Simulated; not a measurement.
## AlAs under changes of volume

One of the cells (22.813 Å³/atom); the others are scaled copies at fixed shape and fractional positions:

```
As Al
1.0
     4.00239    0.00000    0.00000
    -2.00120    3.46617    0.00000
     0.00000    0.00000    6.57780
As Al
2 2
Direct
  0.66667 0.33333 0.87532
  0.33333 0.66667 0.37532
  0.66667 0.33333 0.50068
  0.33333 0.66667 0.00068
```

Measurements of this composition are mostly on another form, of space group No. 216.

| Item | Value |
| --- | --- |
| Program | unnamed code |
| Functional | PBE |
| Potentials or basis | built-in PAW |
| Cutoff | 420 eV (not typed: the program's choice for these potentials) |
| k mesh | 8 × 8 × 4 |
| Occupations | fermi-dirac, width 0.05 eV |
| Spin | no spin polarisation |

```csv
volume (Å³/atom),energy over the lowest point (meV/atom),pressure (GPa),gap on the mesh (eV),largest force (eV/Å)
21.445,43.51,7.4,1.71,0.024
21.901,25.14,5.5,1.73,0.019
22.357,?,?,?,?
22.813,3.89,2.1,1.75,0.010
23.270,0.00,0.7,1.73,0.006
23.726,0.02,-0.6,1.66,0.002
24.182,3.57,-1.8,1.57,0.001
```

Q: What does the run at 22.357 Å³/atom give?

A: Energy over the lowest point 12.11 meV/atom; pressure 3.7 GPa; gap on the mesh 1.74 eV; largest force 0.014 eV/Å.

Worked out: A Birch-Murnaghan fit of order 3 (a polynomial in V^(-2/3)) to the other rows has its minimum at 23.49 Å³/atom with B0 = V·E''(V) = 67 GPa and B' = 4.3 at fixed shape and positions, which overstates the stiffness. It gives 12.11 meV/atom at 22.357 Å³/atom, against the run's 12.11, and -dE/dV = 3.7 GPa, against 3.7. A parabola through the other rows of the gap, of slope 0.162 eV per unit of ln V there, gives 1.76 eV, against the run's 1.74.

Energies are extrapolated to zero smearing.

A mesh can miss the band edges. Spin-orbit coupling on As is left out.

Timing: 7 timed runs behind this (PBE single point; inputs of 4 atoms) took 3.1 to 4.2 s of wall time each (median 3.8 s), on 2 threads of Intel Xeon at 2.7 GHz. Launch command: `dft run input.yaml --threads 2 --pin off --max-ram 5120MiB --backend cpu --events-out ev --progress --plain --runs-dir out`. The hosts were shared, and the program was a development build.
